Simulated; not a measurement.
input.yaml

```yaml
crystal:
  lattice:
    - [3.168488804, 0.0, 0.0]
    - [0.0, 3.168488804, 0.0]
    - [0.0, 0.0, 3.168488804]
  atoms:
    - { symbol: Hf, position: [0.5, 0.5, 0.5] }
    - { symbol: Co, position: [0.0, 0.0, 0.0], spin: 1.16 }
basis:
  ecutwfc: 420
kpoints:
  mp_grid: { grid: [14, 14, 14] }
hamiltonian:
  xc: pbe
  dispersion: d3bj
scf:
  occupations: { method: gaussian, width: 0.1 }
output:
  forces: true
  stress: true
  eigenvalues: true
  populations: true
magnetization:
  spin_polarized: true
relax:
  adjacent_minimum: "off"
  f_tol: 0.005
  max_steps: 50
  cell: { stress_tol: 0.05 }
```

It can be run as
```bash
dft run input.yaml --threads 1 --pin off --backend cpu --events-out ev --progress --plain --runs-dir out  # memory cap (--max-ram) not shown
```

Method: DFT PBE+D3(BJ), scalar-relativistic, plane waves, PAW.

Part of what the program printed, abridged:

```
Pseudopotentials: kind: paw
Pseudopotential: Hf, paw, valence charge 26, recommended cutoff 420 eV (normal)
Pseudopotential: Co, paw, valence charge 17, recommended cutoff 420 eV (normal)
Functional definition: PBE
Crystal: 2 atoms, lattice volume = 31.809 Å³
Basis set: ecut = 420 eV, 619 PW (Γ), exchange–correlation on 48×48×48 points (8 copies of the dense FFT grid, shifted against one another)
Bands: 27, of which v1, the nominal top of the filled ones, is band 22 counted from 1 (21 counted from 0)
Symmetry: 48 space group operations
Space group: Pm-3m (ITA 221), of the structure as read, at distance tolerance 3.2e-5 Å
Magnetic group: BNS 221.92 (UNI 1594), of the structure as read, at distance tolerance 3.2e-5 Å
k-points: 120 of 2744
Initial density: superposition of atomic densities (chi_scale 0.1, normalization cell)
Starting moments: Σ|m| = 1.16 μB on 1 of 2 sites
Initial wavefunctions: pseudopotential atomic-orbital guess
Functional: x = pbe(κ = 0.804, μ = 0.21951497), c = pbe(β = 0.06672455)
SCF iter   1: F=—  HF=-20848.477922 eV  |F-HF|=—  |Δ(HF+E_count)|=         —  Δρ=4.47e-2 (↑2.44e-2 ↓4.47e-2) dr2=9.16e-1  dr2_m=7.75e-2  M=0.975 μB ∫|m|=1.293 μB  β_m=0.30  ethr=2.13e-3  ⟨swp⟩=1.0  Hψ=30538  notcnv=0
Mixer restart at iter 1: flushing history
spin=Collinear: Kerker preconditioning applied to the charge; magnetization (m = ρ↑ − ρ↓) channel mixes plain (no charge-response kernel on spin).
SCF iter   2: F=—  HF=-20848.410999 eV  |F-HF|=—  |Δ(HF+E_count)|=   6.69e-2  Δρ=2.61e-2 (↑2.03e-2 ↓2.61e-2) dr2=7.22e-1  dr2_m=3.91e-2  M=0.962 μB ∫|m|=1.278 μB  β_m=0.42  ethr=2.13e-3  ⟨swp⟩=2.1  Hψ=8241  notcnv=0  defer=1
SCF iter   3: F=—  HF=-20848.865298 eV  |F-HF|=—  |Δ(HF+E_count)|=   4.54e-1  Δρ=2.01e-2 (↑1.74e-2 ↓2.01e-2) dr2=6.45e-1  dr2_m=1.26e-2  M=0.944 μB ∫|m|=1.258 μB  β_m=0.62  ethr=1.68e-3  ⟨swp⟩=2.0  Hψ=9240  notcnv=0  defer=143
SCF iter   4: F=—  HF=-20849.196083 eV  |F-HF|=—  |Δ(HF+E_count)|=   3.31e-1  Δρ=1.12e-2 (↑6.55e-3 ↓1.12e-2) dr2=1.66e-1  dr2_m=2.79e-3  M=0.898 μB ∫|m|=1.192 μB  β_m=0.74  ethr=1.50e-3  ⟨swp⟩=2.8  Hψ=9697  notcnv=0  defer=158
SCF iter   5: F=—  HF=-20849.162288 eV  |F-HF|=—  |Δ(HF+E_count)|=         —  Δρ=8.17e-3 (↑8.17e-3 ↓7.26e-3) dr2=3.83e-2  dr2_m=7.82e-5  M=0.899 μB ∫|m|=1.170 μB  β_m=0.74  ethr=3.86e-4  ⟨swp⟩=2.1  Hψ=12572  notcnv=0  defer=151
Mixer restart at iter 5: flushing history
SCF iter   6: F=—  HF=-20849.179070 eV  |F-HF|=—  |Δ(HF+E_count)|=   1.68e-2  Δρ=3.81e-3 (↑3.81e-3 ↓2.20e-3) dr2=3.89e-3  dr2_m=7.00e-4  M=0.911 μB ∫|m|=1.187 μB  β_m=0.65  ethr=8.91e-5  ⟨swp⟩=2.1  Hψ=13040  notcnv=0  defer=153
SCF iter   7: F=—  HF=-20849.170574 eV  |F-HF|=—  |Δ(HF+E_count)|=   8.50e-3  Δρ=4.69e-3 (↑1.71e-3 ↓4.69e-3) dr2=1.01e-2  dr2_m=6.95e-4  M=0.920 μB ∫|m|=1.197 μB  β_m=0.80  ethr=9.04e-6  ⟨swp⟩=2.3  Hψ=13410  notcnv=0  defer=149
SCF iter   8: F=—  HF=-20849.171444 eV  |F-HF|=—  |Δ(HF+E_count)|=   8.70e-4  Δρ=2.95e-3 (↑2.47e-3 ↓2.95e-3) dr2=5.46e-3  dr2_m=2.15e-5  M=0.920 μB ∫|m|=1.201 μB  β_m=0.65  ethr=9.04e-6  ⟨swp⟩=2.0  Hψ=12900  notcnv=0  defer=147
SCF iter   9: F=—  HF=-20849.170316 eV  |F-HF|=—  |Δ(HF+E_count)|=   1.13e-3  Δρ=6.98e-4 (↑5.31e-4 ↓6.98e-4) dr2=2.91e-4  dr2_m=2.64e-6  M=0.923 μB ∫|m|=1.205 μB  β_m=0.67  ethr=9.04e-6  ⟨swp⟩=2.0  Hψ=10527  notcnv=0  defer=147
SCF iter  10: F=—  HF=-20849.170339 eV  |F-HF|=—  |Δ(HF+E_count)|=   2.33e-5  Δρ=3.00e-4 (↑2.46e-4 ↓3.00e-4) dr2=5.83e-5  dr2_m=2.96e-7  M=0.922 μB ∫|m|=1.204 μB  β_m=0.84  ethr=6.76e-7  ⟨swp⟩=1.3  Hψ=6890  notcnv=0  defer=147
SCF iter  11: F=—  HF=-20849.170340 eV  |F-HF|=—  |Δ(HF+E_count)|=   1.12e-6  Δρ=8.43e-5 (↑8.43e-5 ↓2.08e-5) dr2=1.57e-6  dr2_m=4.64e-7  M=0.922 μB ∫|m|=1.204 μB  β_m=0.92  ethr=1.36e-7  ⟨swp⟩=1.9  Hψ=8665  notcnv=0  defer=147
SCF iter  12: F=—  HF=-20849.170340 eV  |F-HF|=—  |Δ(HF+E_count)|=   7.82e-8  Δρ=3.16e-5 (↑6.90e-6 ↓3.16e-5) dr2=1.19e-7  dr2_m=1.03e-7  M=0.922 μB ∫|m|=1.204 μB  β_m=0.96  ethr=3.66e-9  ⟨swp⟩=2.1  Hψ=11693  notcnv=0  defer=147
SCF iter  13: F=—  HF=-20849.170340 eV  |F-HF|=—  |Δ(HF+E_count)|=   5.73e-8  Δρ=5.11e-6 (↑1.04e-6 ↓5.11e-6) dr2=4.07e-9  dr2_m=2.51e-9  M=0.922 μB ∫|m|=1.204 μB  β_m=0.98  ethr=2.76e-10  ⟨swp⟩=2.6  Hψ=11707  notcnv=0  defer=147
SCF iter  14: F=-20849.170340 eV  HF=-20849.170340 eV  |F-HF|=8.77e-9  |Δ(HF+E_count)|=   4.19e-9  Δρ=5.13e-6 (↑1.43e-6 ↓5.13e-6) dr2=1.11e-8  dr2_m=1.02e-9  M=0.922 μB ∫|m|=1.204 μB  ethr=9.47e-12  ⟨swp⟩=5.4  Hψ=23707  notcnv=0
SCF 1 converged in 14 iterations: F = -20849.170340 eV  dr2 = 1.11e-8
relax step   1: F+E_penalty+E_count = -20849.17034008 eV  Δ(F+E_penalty+E_count) = +0.000e0 eV  max|allowed force component| = 8.612e-29 eV/Å  Δτ_max = 0.0000 Å  P = -4.669 GPa  Ω = 31.809 Å³  (14 SCF iters, dr2 threshold 1.00e-7 eV, accepted)
Crystal: 2 atoms, lattice volume = 29.970 Å³
Basis set: ecut = 420 eV, 587 PW (Γ), exchange–correlation on 48×48×48 points (8 copies of the dense FFT grid, shifted against one another)
Initial density: handed on by an earlier stage of this run
Starting moments: Σ|m| = 1.16 μB on 1 of 2 sites; this step starts from the density that it was given
Initial wavefunctions: those handed on with the density
SCF iter   1: F=—  HF=-20849.176521 eV  |F-HF|=—  |Δ(HF+E_count)|=         —  Δρ=9.34e-3 (↑9.34e-3 ↓3.19e-3) dr2=3.39e-2  dr2_m=2.96e-3  M=0.908 μB ∫|m|=1.143 μB  β_m=0.30  ethr=7.68e-5  ⟨swp⟩=1.1  Hψ=30528  notcnv=0
spin=Collinear: Kerker preconditioning applied to the charge; magnetization (m = ρ↑ − ρ↓) channel mixes plain (no charge-response kernel on spin).
SCF iter   2: F=—  HF=-20849.165931 eV  |F-HF|=—  |Δ(HF+E_count)|=   1.06e-2  Δρ=3.93e-3 (↑3.93e-3 ↓1.12e-3) dr2=6.12e-3  dr2_m=1.00e-3  M=0.910 μB ∫|m|=1.147 μB  β_m=0.39  ethr=7.68e-5  ⟨swp⟩=2.0  Hψ=8686  notcnv=0
SCF iter   3: F=—  HF=-20849.164242 eV  |F-HF|=—  |Δ(HF+E_count)|=   1.69e-3  Δρ=2.02e-3 (↑1.29e-3 ↓2.02e-3) dr2=3.17e-4  dr2_m=5.31e-4  M=0.907 μB ∫|m|=1.140 μB  β_m=0.70  ethr=1.42e-5  ⟨swp⟩=2.0  Hψ=7418  notcnv=0
SCF iter   4: F=—  HF=-20849.167953 eV  |F-HF|=—  |Δ(HF+E_count)|=   3.71e-3  Δρ=2.80e-3 (↑3.24e-4 ↓2.80e-3) dr2=1.50e-3  dr2_m=6.22e-4  M=0.895 μB ∫|m|=1.121 μB  β_m=0.41  ethr=7.36e-7  ⟨swp⟩=2.3  Hψ=11984  notcnv=0
SCF iter   5: F=—  HF=-20849.170574 eV  |F-HF|=—  |Δ(HF+E_count)|=   2.62e-3  Δρ=1.79e-3 (↑1.62e-3 ↓1.79e-3) dr2=1.54e-4  dr2_m=7.77e-4  M=0.884 μB ∫|m|=1.102 μB  β_m=0.26  ethr=7.36e-7  ⟨swp⟩=2.1  Hψ=11760  notcnv=0
SCF iter   6: F=—  HF=-20849.171258 eV  |F-HF|=—  |Δ(HF+E_count)|=   6.84e-4  Δρ=9.54e-4 (↑9.54e-4 ↓9.23e-4) dr2=2.91e-5  dr2_m=2.26e-4  M=0.878 μB ∫|m|=1.089 μB  β_m=0.56  ethr=3.58e-7  ⟨swp⟩=2.0  Hψ=12069  notcnv=0
SCF iter   7: F=—  HF=-20849.172192 eV  |F-HF|=—  |Δ(HF+E_count)|=   9.35e-4  Δρ=5.07e-4 (↑5.07e-4 ↓2.48e-4) dr2=3.91e-5  dr2_m=2.79e-5  M=0.850 μB ∫|m|=1.041 μB  β_m=0.71  ethr=6.78e-8  ⟨swp⟩=3.1  Hψ=13766  notcnv=0
SCF iter   8: F=—  HF=-20849.172012 eV  |F-HF|=—  |Δ(HF+E_count)|=   1.81e-4  Δρ=3.29e-4 (↑2.39e-4 ↓3.29e-4) dr2=8.24e-5  dr2_m=9.68e-7  M=0.843 μB ∫|m|=1.030 μB  β_m=0.71  ethr=6.78e-8  ⟨swp⟩=2.1  Hψ=12353  notcnv=0  defer=10
SCF iter   9: F=—  HF=-20849.172246 eV  |F-HF|=—  |Δ(HF+E_count)|=   2.34e-4  Δρ=3.07e-4 (↑4.57e-5 ↓3.07e-4) dr2=2.22e-5  dr2_m=7.71e-6  M=0.848 μB ∫|m|=1.038 μB  β_m=0.76  ethr=6.78e-8  ⟨swp⟩=2.2  Hψ=11767  notcnv=0
SCF iter  10: F=—  HF=-20849.172323 eV  |F-HF|=—  |Δ(HF+E_count)|=   7.70e-5  Δρ=3.27e-5 (↑3.27e-5 ↓2.32e-5) dr2=6.14e-7  dr2_m=2.95e-8  M=0.856 μB ∫|m|=1.049 μB  β_m=0.85  ethr=5.17e-8  ⟨swp⟩=2.6  Hψ=12224  notcnv=0
SCF iter  11: F=—  HF=-20849.172324 eV  |F-HF|=—  |Δ(HF+E_count)|=   1.08e-6  Δρ=1.20e-5 (↑8.24e-6 ↓1.20e-5) dr2=5.31e-9  dr2_m=2.73e-8  M=0.855 μB ∫|m|=1.048 μB  β_m=0.92  ethr=1.43e-9  ⟨swp⟩=2.3  Hψ=11919  notcnv=0
SCF iter  12: F=—  HF=-20849.172324 eV  |F-HF|=—  |Δ(HF+E_count)|=   7.66e-9  Δρ=1.15e-5 (↑2.00e-6 ↓1.15e-5) dr2=4.01e-8  dr2_m=6.63e-9  M=0.855 μB ∫|m|=1.048 μB  β_m=0.92  ethr=1.24e-11  ⟨swp⟩=3.0  Hψ=13422  notcnv=0
SCF iter  13: F=-20849.172324 eV  HF=-20849.172324 eV  |F-HF|=1.22e-7  |Δ(HF+E_count)|=   2.91e-8  Δρ=1.74e-5 (↑5.93e-6 ↓1.74e-5) dr2=1.39e-7  dr2_m=9.72e-9  M=0.855 μB ∫|m|=1.048 μB  ethr=1.24e-11  ⟨swp⟩=3.3  Hψ=24522  notcnv=0
SCF 2 converged in 13 iterations: F = -20849.172324 eV  dr2 = 1.39e-7
relax step   2: F+E_penalty+E_count = -20849.17232371 eV  Δ(F+E_penalty+E_count) = -1.984e-3 eV  max|allowed force component| = 7.520e-29 eV/Å  Δτ_max = 0.0000 Å  P = +4.997 GPa  Ω = 29.970 Å³  energy of the carried Pulay correction = +1.185e-3 eV  (13 SCF iters, dr2 threshold 2.00e-7 eV, accepted)
Crystal: 2 atoms, lattice volume = 30.893 Å³
SCF iter   1: F=—  HF=-20849.186196 eV  |F-HF|=—  |Δ(HF+E_count)|=         —  Δρ=4.89e-3 (↑4.89e-3 ↓1.52e-3) dr2=9.21e-3  dr2_m=9.14e-4  M=0.863 μB ∫|m|=1.077 μB  β_m=0.65  ethr=2.08e-5  ⟨swp⟩=1.2  Hψ=29892  notcnv=0
SCF iter   2: F=—  HF=-20849.184589 eV  |F-HF|=—  |Δ(HF+E_count)|=   1.61e-3  Δρ=5.91e-3 (↑5.91e-3 ↓5.62e-3) dr2=2.46e-2  dr2_m=1.44e-5  M=0.860 μB ∫|m|=1.070 μB  β_m=0.27  ethr=2.08e-5  ⟨swp⟩=2.0  Hψ=12883  notcnv=0  recentre
SCF iter   3: F=—  HF=-20849.182745 eV  |F-HF|=—  |Δ(HF+E_count)|=   1.84e-3  Δρ=1.13e-3 (↑8.78e-4 ↓1.13e-3) dr2=4.30e-5  dr2_m=2.49e-4  M=0.863 μB ∫|m|=1.076 μB  β_m=0.64  ethr=2.08e-5  ⟨swp⟩=2.0  Hψ=13936  notcnv=0  defer=36
SCF iter   4: F=—  HF=-20849.184381 eV  |F-HF|=—  |Δ(HF+E_count)|=         —  Δρ=1.80e-3 (↑7.38e-4 ↓1.80e-3) dr2=2.92e-4  dr2_m=4.54e-4  M=0.875 μB ∫|m|=1.094 μB  β_m=0.64  ethr=1.00e-7  ⟨swp⟩=2.5  Hψ=12796  notcnv=0  defer=59
Mixer restart at iter 4: flushing history
SCF iter   5: F=—  HF=-20849.184965 eV  |F-HF|=—  |Δ(HF+E_count)|=   5.85e-4  Δρ=1.75e-3 (↑1.75e-3 ↓7.45e-4) dr2=1.95e-4  dr2_m=4.14e-4  M=0.880 μB ∫|m|=1.104 μB  β_m=0.82  ethr=1.00e-7  ⟨swp⟩=3.0  Hψ=12905  notcnv=0  defer=77
SCF iter   6: F=—  HF=-20849.185006 eV  |F-HF|=—  |Δ(HF+E_count)|=   4.10e-5  Δρ=1.86e-3 (↑7.91e-4 ↓1.86e-3) dr2=1.40e-3  dr2_m=8.61e-5  M=0.882 μB ∫|m|=1.108 μB  β_m=0.23  ethr=1.00e-7  ⟨swp⟩=3.0  Hψ=13029  notcnv=0  defer=60
SCF iter   7: F=—  HF=-20849.185062 eV  |F-HF|=—  |Δ(HF+E_count)|=   5.59e-5  Δρ=6.33e-4 (↑5.77e-4 ↓6.33e-4) dr2=4.63e-6  dr2_m=1.02e-4  M=0.886 μB ∫|m|=1.115 μB  β_m=0.50  ethr=1.00e-7  ⟨swp⟩=3.0  Hψ=12975  notcnv=0  defer=78
SCF iter   8: F=—  HF=-20849.185178 eV  |F-HF|=—  |Δ(HF+E_count)|=   1.16e-4  Δρ=4.54e-5 (↑4.54e-5 ↓4.14e-5) dr2=1.53e-6  dr2_m=1.10e-7  M=0.894 μB ∫|m|=1.130 μB  β_m=0.59  ethr=1.08e-8  ⟨swp⟩=3.0  Hψ=13105  notcnv=0  defer=81
SCF iter   9: F=—  HF=-20849.185179 eV  |F-HF|=—  |Δ(HF+E_count)|=   8.62e-7  Δρ=3.15e-5 (↑3.15e-5 ↓1.08e-5) dr2=1.08e-7  dr2_m=1.20e-7  M=0.894 μB ∫|m|=1.130 μB  β_m=0.79  ethr=3.56e-9  ⟨swp⟩=2.0  Hψ=9789  notcnv=0  defer=80
SCF iter  10: F=—  HF=-20849.185179 eV  |F-HF|=—  |Δ(HF+E_count)|=  7.13e-10  Δρ=9.63e-6 (↑5.82e-6 ↓9.63e-6) dr2=5.40e-8  dr2_m=3.68e-9  M=0.894 μB ∫|m|=1.131 μB  β_m=0.90  ethr=2.51e-10  ⟨swp⟩=2.0  Hψ=9940  notcnv=0  defer=80
SCF iter  11: F=-20849.185179 eV  HF=-20849.185179 eV  |F-HF|=1.17e-7  |Δ(HF+E_count)|=   1.67e-7  Δρ=1.80e-5 (↑5.25e-6 ↓1.80e-5) dr2=1.33e-7  dr2_m=1.23e-8  M=0.893 μB ∫|m|=1.130 μB  ethr=1.26e-10  ⟨swp⟩=4.6  Hψ=26602  notcnv=0
the search or the solves at the SCF's close seem to have found levels that the self-consistency loop had missed (the run counts 1). By its estimate they hold under 1e-12 electrons; where the run keeps them, the occupations were computed again with them
SCF 3 converged in 11 iterations: F = -20849.185179 eV  dr2 = 1.33e-7
relax step   3: F+E_penalty+E_count = -20849.18517926 eV  Δ(F+E_penalty+E_count) = -1.286e-2 eV  max|allowed force component| = 2.630e-29 eV/Å  Δτ_max = 0.0000 Å  P = -0.206 GPa  Ω = 30.893 Å³  energy of the carried Pulay correction = +5.812e-4 eV  (11 SCF iters, dr2 threshold 2.00e-7 eV, accepted)
Crystal: 2 atoms, lattice volume = 30.856 Å³
SCF iter   1: F=—  HF=-20849.185231 eV  |F-HF|=—  |Δ(HF+E_count)|=         —  Δρ=1.90e-4 (↑1.90e-4 ↓6.19e-5) dr2=1.41e-5  dr2_m=1.31e-6  M=0.893 μB ∫|m|=1.129 μB  β_m=0.65  ethr=2.74e-8  ⟨swp⟩=2.2  Hψ=29106  notcnv=0
SCF iter   2: F=—  HF=-20849.185229 eV  |F-HF|=—  |Δ(HF+E_count)|=   2.28e-6  Δρ=2.29e-4 (↑2.29e-4 ↓2.19e-4) dr2=3.71e-5  dr2_m=1.86e-8  M=0.893 μB ∫|m|=1.129 μB  β_m=0.28  ethr=2.74e-8  ⟨swp⟩=2.0  Hψ=11729  notcnv=0  recentre
SCF iter   3: F=—  HF=-20849.185226 eV  |F-HF|=—  |Δ(HF+E_count)|=   3.06e-6  Δρ=6.09e-5 (↑3.22e-5 ↓6.09e-5) dr2=1.96e-7  dr2_m=5.50e-7  M=0.893 μB ∫|m|=1.129 μB  β_m=0.64  ethr=2.74e-8  ⟨swp⟩=2.0  Hψ=11714  notcnv=0
SCF iter   4: F=—  HF=-20849.185227 eV  |F-HF|=—  |Δ(HF+E_count)|=   1.62e-6  Δρ=5.27e-5 (↑2.71e-5 ↓5.27e-5) dr2=1.88e-7  dr2_m=4.44e-7  M=0.893 μB ∫|m|=1.129 μB  β_m=0.58  ethr=4.55e-10  ⟨swp⟩=2.1  Hψ=11720  notcnv=0
SCF iter   5: F=—  HF=-20849.185228 eV  |F-HF|=—  |Δ(HF+E_count)|=   1.22e-6  Δρ=4.28e-5 (↑8.62e-6 ↓4.28e-5) dr2=3.10e-7  dr2_m=1.80e-7  M=0.893 μB ∫|m|=1.128 μB  β_m=0.64  ethr=4.37e-10  ⟨swp⟩=2.0  Hψ=8046  notcnv=0
SCF iter   6: F=—  HF=-20849.185229 eV  |F-HF|=—  |Δ(HF+E_count)|=   8.86e-7  Δρ=1.79e-5 (↑1.01e-5 ↓1.79e-5) dr2=2.63e-8  dr2_m=5.17e-8  M=0.892 μB ∫|m|=1.128 μB  β_m=0.85  ethr=4.37e-10  ⟨swp⟩=2.4  Hψ=11830  notcnv=0
SCF iter   7: F=—  HF=-20849.185229 eV  |F-HF|=—  |Δ(HF+E_count)|=   1.36e-8  Δρ=1.04e-5 (↑7.53e-6 ↓1.04e-5) dr2=6.60e-8  dr2_m=6.62e-10  M=0.892 μB ∫|m|=1.127 μB  β_m=0.82  ethr=6.11e-11  ⟨swp⟩=3.0  Hψ=13024  notcnv=0
SCF iter   8: F=—  HF=-20849.185229 eV  |F-HF|=—  |Δ(HF+E_count)|=   5.08e-8  Δρ=4.99e-6 (↑1.84e-6 ↓4.99e-6) dr2=1.07e-8  dr2_m=7.43e-10  M=0.892 μB ∫|m|=1.127 μB  β_m=0.91  ethr=6.11e-11  ⟨swp⟩=2.0  Hψ=11717  notcnv=0
SCF iter   9: F=-20849.185229 eV  HF=-20849.185229 eV  |F-HF|=2.80e-8  |Δ(HF+E_count)|=   1.50e-8  Δρ=8.21e-6 (↑2.89e-6 ↓8.21e-6) dr2=3.22e-8  dr2_m=2.12e-9  M=0.892 μB ∫|m|=1.127 μB  ethr=2.50e-11  ⟨swp⟩=2.2  Hψ=21709  notcnv=0
SCF 4 converged in 9 iterations: F = -20849.185229 eV  dr2 = 3.22e-8
relax step   4: F+E_penalty+E_count = -20849.18522929 eV  Δ(F+E_penalty+E_count) = -5.003e-5 eV  max|allowed force component| = 4.339e-29 eV/Å  Δτ_max = 0.0000 Å  P = -0.011 GPa  Ω = 30.856 Å³  energy of the carried Pulay correction = +6.055e-4 eV  (9 SCF iters, dr2 threshold 1.06e-7 eV, accepted)
Initial wavefunctions: pseudopotential atomic-orbital guess (no wavefunctions were taken with the density)
SCF iter   1: F=—  HF=-20849.184671 eV  |F-HF|=—  |Δ(HF+E_count)|=         —  Δρ=1.13e-4 (↑6.57e-5 ↓1.13e-4) dr2=2.88e-6  dr2_m=2.24e-7  M=0.892 μB ∫|m|=1.127 μB  β_m=0.65  ethr=1.51e-8  ⟨swp⟩=3.8  Hψ=44289  notcnv=0
SCF iter   2: F=—  HF=-20849.184672 eV  |F-HF|=—  |Δ(HF+E_count)|=   1.57e-6  Δρ=7.96e-5 (↑7.96e-5 ↓2.88e-5) dr2=2.41e-6  dr2_m=2.41e-7  M=0.892 μB ∫|m|=1.127 μB  β_m=0.39  ethr=6.70e-9  ⟨swp⟩=2.0  Hψ=11687  notcnv=0
SCF iter   3: F=—  HF=-20849.184672 eV  |F-HF|=—  |Δ(HF+E_count)|=   1.40e-7  Δρ=4.00e-5 (↑2.17e-5 ↓4.00e-5) dr2=2.98e-7  dr2_m=3.42e-8  M=0.892 μB ∫|m|=1.127 μB  β_m=0.43  ethr=5.61e-9  ⟨swp⟩=2.0  Hψ=11678  notcnv=0
SCF iter   4: F=—  HF=-20849.184672 eV  |F-HF|=—  |Δ(HF+E_count)|=   1.31e-9  Δρ=8.12e-6 (↑6.67e-6 ↓8.12e-6) dr2=2.21e-8  dr2_m=5.91e-9  M=0.892 μB ∫|m|=1.127 μB  β_m=0.42  ethr=6.92e-10  ⟨swp⟩=2.0  Hψ=10505  notcnv=0
SCF iter   5: F=—  HF=-20849.184672 eV  |F-HF|=—  |Δ(HF+E_count)|=   6.42e-8  Δρ=3.80e-6 (↑2.00e-6 ↓3.80e-6) dr2=1.20e-8  dr2_m=3.99e-10  M=0.892 μB ∫|m|=1.127 μB  β_m=0.54  ethr=5.14e-11  ⟨swp⟩=2.0  Hψ=11322  notcnv=0
SCF iter   6: F=—  HF=-20849.184672 eV  |F-HF|=—  |Δ(HF+E_count)|=   4.61e-8  Δρ=4.99e-6 (↑2.22e-6 ↓4.99e-6) dr2=4.73e-9  dr2_m=3.29e-9  M=0.892 μB ∫|m|=1.127 μB  β_m=0.77  ethr=2.80e-11  ⟨swp⟩=2.0  Hψ=8081  notcnv=0
SCF iter   7: F=—  HF=-20849.184672 eV  |F-HF|=—  |Δ(HF+E_count)|=   3.33e-8  Δρ=4.58e-6 (↑2.88e-6 ↓4.58e-6) dr2=1.54e-9  dr2_m=3.78e-9  M=0.892 μB ∫|m|=1.127 μB  β_m=0.89  ethr=1.10e-11  ⟨swp⟩=2.1  Hψ=11399  notcnv=0
SCF iter   8: F=—  HF=-20849.184672 eV  |F-HF|=—  |Δ(HF+E_count)|=   1.84e-8  Δρ=1.32e-6 (↑4.34e-7 ↓1.32e-6) dr2=8.17e-10  dr2_m=7.35e-11  M=0.892 μB ∫|m|=1.127 μB  β_m=0.91  ethr=3.57e-12  ⟨swp⟩=3.0  Hψ=13204  notcnv=0
SCF iter   9: F=—  HF=-20849.184672 eV  |F-HF|=—  |Δ(HF+E_count)|=   1.75e-9  Δρ=9.92e-8 (↑6.78e-8 ↓9.92e-8) dr2=3.76e-13  dr2_m=1.95e-12  M=0.892 μB ∫|m|=1.127 μB  β_m=0.96  ethr=1.90e-12  ⟨swp⟩=2.1  Hψ=11779  notcnv=0
SCF iter  10: F=—  HF=-20849.184672 eV  |F-HF|=—  |Δ(HF+E_count)|=  7.28e-12  Δρ=1.42e-7 (↑4.96e-8 ↓1.42e-7) dr2=1.01e-11  dr2_m=8.11e-13  M=0.892 μB ∫|m|=1.127 μB  β_m=0.96  ethr=1.00e-12  ⟨swp⟩=1.1  Hψ=6496  notcnv=0
SCF iter  11: F=-20849.184672 eV  HF=-20849.184672 eV  |F-HF|=3.64e-12  |Δ(HF+E_count)|=  1.09e-11  Δρ=1.39e-7 (↑5.45e-8 ↓1.39e-7) dr2=9.45e-12  dr2_m=5.61e-13  M=0.892 μB ∫|m|=1.127 μB  ethr=1.00e-12  ⟨swp⟩=4.3  Hψ=29461  notcnv=0
SCF 5 converged in 11 iterations: F = -20849.184672 eV  dr2 = 9.45e-12
SCF converged after 11 iterations
Magnetization: 0.8921 μB (21.9460 up, 21.0540 down)
Absolute magnetization: 1.1273 μB (∫|ρ↑−ρ↓|, with the PAW one-centre terms)
Spin contamination: 0.0642 ħ² per cell (⟨S²⟩ above its minimum at these occupations)
Per-site moments (μB) at R_I (Å): [(-0.04013408, 1.12046813), (1.00315016, 1.12046813)]
Free energy (F): -20849.184672 eV
Harris-Foulkes:  -20849.184672 eV  (|F-HF|=3.64e-12)
Internal energy: -20849.178289 eV  (E = F + TS)
E sigma→0 (E₀):  -20849.181481 eV
Entropy (-TS):   -0.006384 eV (-3.192 meV/atom)
Fermi energy:    21.271544 eV
--- Per-component energies (eV) ---
  E_band       = -131.886737
  E_kinetic    = 882.509821
  E_local      = -7566.041551  (includes V_loc(G=0)·N_el)
  E_nonlocal   = -789.537335
  E_hartree    = 3443.042386
  E_xc         = -460.684942
  E_vxc        = -473.426705  (∫ρ·V_xc dr)
  E_paw        = -8445.192741  (= ΣΔE_a)
  E_vpaw       = 928.524267  (= ΣTr[D̂ρ^β])
  E_aug_tail   = 0.000154  (compensation charges beyond the density's cutoff)
  E_ewald      = -7912.359309
  E_disp       = -0.914771  (pairwise vdW)
  E_smearing   = -0.006384  (= −TS)
--- Forces (eV/Å), atoms counted from 1 ---
  atom   1  Hf     0.00000000     0.00000000     0.00000000
  atom   2  Co     0.00000000     0.00000000     0.00000000
--- Stress (GPa, compression-positive) ---
       -0.023362       0.000000       0.000000
        0.000000      -0.023362       0.000000
        0.000000       0.000000      -0.023362
  P = ⅓ Tr σ = -0.0234 GPa (-0.234 kbar)
--- Band table (eV; the first three rows and the last of 240) ---
  k-point 0 ↑: bands = ["-74.3830", "-40.6066", "-37.6582", "-37.6582", "-37.6582", "-9.0924", "-9.0924", "-9.0924", "9.4600", "9.4600", "9.4600", "9.4749", "9.4749", "9.4749", "9.4886", "12.9213", "16.9800", "16.9800", "19.3590", "19.3590", "19.3590", "21.9604", "21.9604", "26.5981", "26.5981", "26.5981", "29.1621"]
  k-point 1 ↑: bands = ["-74.3830", "-40.6056", "-37.6586", "-37.6581", "-37.6581", "-9.1186", "-9.0904", "-9.0904", "9.4588", "9.4608", "9.4608", "9.4722", "9.4755", "9.4755", "9.4879", "13.0328", "17.0247", "17.0372", "19.3542", "19.3542", "19.3735", "21.9124", "21.9822", "26.1456", "26.1456", "26.5785", "28.8090"]
  k-point 2 ↑: bands = ["-74.3829", "-40.6027", "-37.6597", "-37.6580", "-37.6580", "-9.1914", "-9.0850", "-9.0850", "9.4554", "9.4626", "9.4626", "9.4647", "9.4778", "9.4778", "9.4859", "13.3582", "17.1555", "17.1933", "19.3420", "19.3420", "19.4147", "21.7715", "22.0139", "25.2980", "25.2980", "26.5231", "28.0337"]
  k-point 119 ↓: bands = ["-73.2204", "-40.5550", "-36.5338", "-36.5338", "-36.5338", "-9.5014", "-9.5014", "-9.5014", "9.4469", "9.4469", "9.4469", "9.4506", "9.4879", "9.4879", "9.4879", "18.6803", "18.6803", "18.6803", "19.2860", "19.2860", "19.2860", "21.2409", "21.2409", "26.2323", "28.1754", "28.1754", "29.3614"]
--- Relaxed structure (4 steps of the walk, 4 accepted, 1 SCFs on fresh bases) ---
  F+E_penalty+E_count = -20849.18467245 eV   max|allowed force component| = 2.761e-29 eV/Å   (the final SCF, on the basis selected at the relaxed cell)
  cell:  # Å, volume = 30.8557 Å³
    - [3.13649734, 0.0, 0.0]
    - [0.0, 3.13649734, 0.0]
    - [0.0, 0.0, 3.13649734]
  atoms:
    - { symbol: Hf, position: [0.49999999, 0.49999999, 0.49999999] }
    - { symbol: Co, position: [0.0, 0.0, 0.0] }
--- Löwdin populations: 2 sites ---
  site symbol q [e]    m [muB]
     0     Hf     26.0386    -0.0591
     1     Co     16.6943     0.9806
  spilling = 0.006213 (of n_electrons = 43.000000)
```

The relaxation met its thresholds.

Spin-orbit coupling is left out, which matters for the bands of heavy elements.

The PBE+D3(BJ) cell relaxation behind this (2 atoms in its input) took 92 s on one thread (processor not recorded). The program was a development build.
